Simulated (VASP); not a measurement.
# BaScO2F in VASP: how settings move the PBE single point

The PBE single point of BaScO2F in the database structure, under +5.2 % equal strain in all directions is repeated with altered inputs. Which of them can be trusted?

Program: VASP 6.6.1. PAW datasets, plane waves. The values are computed, spin-unpolarised, and not measurements.

### Step 1. The cell

The cell comes from an earlier relaxation with r2SCAN in another program, then strained, with the atoms relaxed again.

It is tetragonal, P4/mmm (No. 123); conventional cell a = 4.380 Å, c = 4.377 Å, 16.79 Å³ an atom. Around Ba lie 8 O at 3.10 Å and 4 F at 3.10 Å; around Sc lie 2 F at 2.19 Å and 4 O at 2.19 Å; around O lie 2 Sc at 2.19 Å and 4 Ba at 3.10 Å; around F lie 2 Sc at 2.19 Å and 4 Ba at 3.10 Å.

The structure in full:

```xyz
5
Lattice="4.3796 0.0000 0.0000 0.0000 4.3796 0.0000 0.0000 0.0000 4.3772" Properties=species:S:1:pos:R:3 pbc="T T T"
Ba    2.1898    2.1898    2.1886
Sc    0.0000    0.0000    0.0000
O     2.1898    0.0000    0.0000
O     0.0000    2.1898    0.0000
F     0.0000    0.0000    2.1886
```

### Step 2. The reference run

INCAR reads:

```
ENCUT = 520.000000
SIGMA = 0.020000
EDIFF = 1.00e-07
GGA = PE
PREC = Accurate
IBRION = -1
ISIF = 2
ISMEAR = -1
NBANDS = 28
NELM = 120
NSW = 0
LASPH = .TRUE.
LCHARG = .FALSE.
LWAVE = .FALSE.
LREAL = .FALSE.
```

KPOINTS reads:

```
KPOINTS created by Atomic Simulation Environment
0
Gamma
6 6 6
0 0 0
```

POSCAR reads:

```
Ba Sc O  F
 1.0000000000000000
     4.3796470403000001    0.0000000000000000    0.0000000000000000
     0.0000000000000000    4.3796470403000001    0.0000000000000000
     0.0000000000000000    0.0000000000000000    4.3772022707999998
 Ba  Sc  O   F
   1   1   2   1
Cartesian
  2.1898235201500000  2.1898235201500000  2.1886011353999999
  0.0000000000000000  0.0000000000000000  0.0000000000000000
  2.1898235201500000  0.0000000000000000  0.0000000000000000
  0.0000000000000000  2.1898235201500000  0.0000000000000000
  0.0000000000000000  0.0000000000000000  2.1886011353999999
```

A file KPOINTS_OPT adds named points for the levels; it doesn't enter the self-consistent loop.

Potentials: the recommended PBE PAW datasets, 40 valence electrons.

The run is started by

```
$ mpirun -np 1 vasp_std
```

### Step 3. Altered input 1

INCAR reads:

```
ENCUT = 520.000000
SIGMA = 0.020000
GGA = PE
PREC = Accurate
IBRION = -1
ISIF = 2
ISMEAR = -1
NBANDS = 28
NSW = 0
LASPH = .TRUE.
LCHARG = .FALSE.
LWAVE = .FALSE.
LREAL = .FALSE.
EDIFF = 1e-06
LDAU = .TRUE.
LDAUTYPE = 2
LDAUL = -1 2 -1 -1
LDAUU = 0 1.0 0 0
LDAUJ = 0 0 0 0
LMAXMIX = 4
NELM = 62
```

KPOINTS is that of step 2.

POSCAR is that of step 2.

### Step 4. Altered input 2

INCAR: that of step 2 with these lines changed.

```diff
@@ -9,3 +9,2 @@
 NBANDS = 28
-NELM = 120
 NSW = 0
@@ -14,2 +13,4 @@
 LWAVE = .FALSE.
-LREAL = .FALSE.
+LREAL = .TRUE.
+NELECT = 41
+NELM = 64
```

KPOINTS is that of step 2.

POSCAR is that of step 2.

**Question.** What will these runs give? Wanted: for each run, changed; ending; energy change; pressure; electronic steps; usable.

**Answer**, as computed:

| run | changed | ending | energy change (meV/atom) | pressure (GPa) | gap on the mesh (eV; negative: overlap) | electronic steps | time | usable |
| --- | --- | --- | --- | --- | --- | --- | --- | --- |
| ref. | – | converged | 0 | -10.5 | 2.71 | 16 | 1.8 min | yes |
| 1 | EDIFF = 1e-06, LDAU = .TRUE., LDAUTYPE = 2, LDAUL = -1 2 -1 -1, LDAUU = 0 1.0 0 0, LDAUJ = 0 0 0 0, LMAXMIX = 4, NELM = 62 | converged | – | -9.8 | 2.87 | 16 | 88 s | yes |
| 2 | LREAL = .TRUE., NELECT = 41, NELM = 64 | converged | – | 2.2 | – | 16 | 2.2 min | no |

**Reading.** Of 2 altered inputs, 1 ended normally on a faulty or unsound input, 1 gave usable results.

Time and hardware: 3 timed runs behind this (inputs of 5 atoms) took 88 s to 2.2 min of wall time each, on one MPI rank of Intel Xeon Platinum 8488C. Among them: PBE single point, 1.8 min. The hosts were shared with other jobs.
